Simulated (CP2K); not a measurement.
Here is a CP2K 2026.2 calculation.

The input lipd_scf.inp:

```
&GLOBAL
  PROJECT lipd_scf
  RUN_TYPE ENERGY_FORCE
  PRINT_LEVEL LOW
&END GLOBAL
&FORCE_EVAL
  METHOD QS
  STRESS_TENSOR ANALYTICAL
  &DFT
    BASIS_SET_FILE_NAME BASIS_MOLOPT_UZH
    POTENTIAL_FILE_NAME POTENTIAL_UZH
    &MGRID
      CUTOFF 500
      REL_CUTOFF 60
      NGRIDS 4
    &END MGRID
    &QS
      METHOD GPW
      EPS_DEFAULT 1.0E-10
    &END QS
    &KPOINTS
      SCHEME MONKHORST-PACK 11 11 7
      GAMMA_CENTERED T
      SYMMETRY T
      SYMMETRY_BACKEND SPGLIB
    &END KPOINTS
    &SCF
      SCF_GUESS ATOMIC
      EPS_SCF 1.0E-6
      MAX_SCF 100
      ADDED_MOS 13
      CHOLESKY OFF
      EPS_EIGVAL 1.0E-7
      &DIAGONALIZATION ON
        ALGORITHM STANDARD
      &END DIAGONALIZATION
      &MIXING ON
        METHOD BROYDEN_MIXING
        ALPHA 0.4
        BETA 1.5
        NBUFFER 8
      &END MIXING
      &SMEAR ON
        METHOD FERMI_DIRAC
        ELECTRONIC_TEMPERATURE [K] 580.226
      &END SMEAR
    &END SCF
    &XC
      &XC_FUNCTIONAL PBE
      &END XC_FUNCTIONAL
    &END XC
    &PRINT
      &KPOINTS ON
      &END KPOINTS
      &MULLIKEN ON
      &END MULLIKEN
      &MO ON
        ENERGIES T
        OCCUPATION_NUMBERS T
        &EACH
          QS_SCF 0
        &END EACH
        ADD_LAST NUMERIC
      &END MO
      &LOWDIN ON
      &END LOWDIN
      &HIRSHFELD ON
        SHAPE_FUNCTION DENSITY
      &END HIRSHFELD
      &E_DENSITY_CUBE ON
        STRIDE 2
      &END E_DENSITY_CUBE
      &V_HARTREE_CUBE ON
        STRIDE 2
      &END V_HARTREE_CUBE
      &ELF_CUBE ON
        STRIDE 2
      &END ELF_CUBE
    &END PRINT
  &END DFT
  &SUBSYS
    &CELL
      ABC 2.7673000000 2.7673000000 4.1306000000
      ALPHA_BETA_GAMMA 90.0000000000 90.0000000000 119.9999999999
      PERIODIC XYZ
    &END CELL
    &COORD
      Pd  -0.0000000001 1.5977014000 2.0653000000
      Li  0.0000000000 0.0000000000 0.0000000000
    &END COORD
    &KIND Pd
      BASIS_SET TZVP-MOLOPT-PBE-GTH-q18
      POTENTIAL GTH-PBE-q18
    &END KIND
    &KIND Li
      BASIS_SET TZVP-MOLOPT-PBE-GTH-q3
      POTENTIAL GTH-PBE-q3
    &END KIND
    &PRINT
      &ATOMIC_COORDINATES ON
      &END ATOMIC_COORDINATES
      &CELL ON
      &END CELL
    &END PRINT
  &END SUBSYS
  &PRINT
    &FORCES ON
    &END FORCES
    &STRESS_TENSOR ON
    &END STRESS_TENSOR
  &END PRINT
&END FORCE_EVAL
```

Potentials or basis: POTENTIAL_UZH Pd GTH-PBE-q18, Li GTH-PBE-q3; TZVP-MOLOPT-PBE-GTH basis.

Command:

```console
$ OMP_NUM_THREADS=1 cp2k.psmp -i lipd_scf.inp -o lipd_scf.out
```

Task: Predict the Hirshfeld charges.

Result: Pd +0.11; Li -0.11 e.

Task: Predict the Mulliken charges.

Result: Pd -0.34; Li +0.34 e.

Task: Estimate the band gap on the k mesh.

Result: None (metal or under the smearing width).

Stress tensor (GPa, compression positive):
```
3.76 0.00 0.00
0.00 3.76 0.00
0.00 0.00 2.68
```

Caveat: the basis of atomic orbitals isn't converged, which shifts pressures, moduli and gaps.

Time and hardware: the PBE single point behind this (2 atoms in its input) needed 1.9 min of wall time on one thread of Arm Neoverse V1. The host was shared with other jobs.
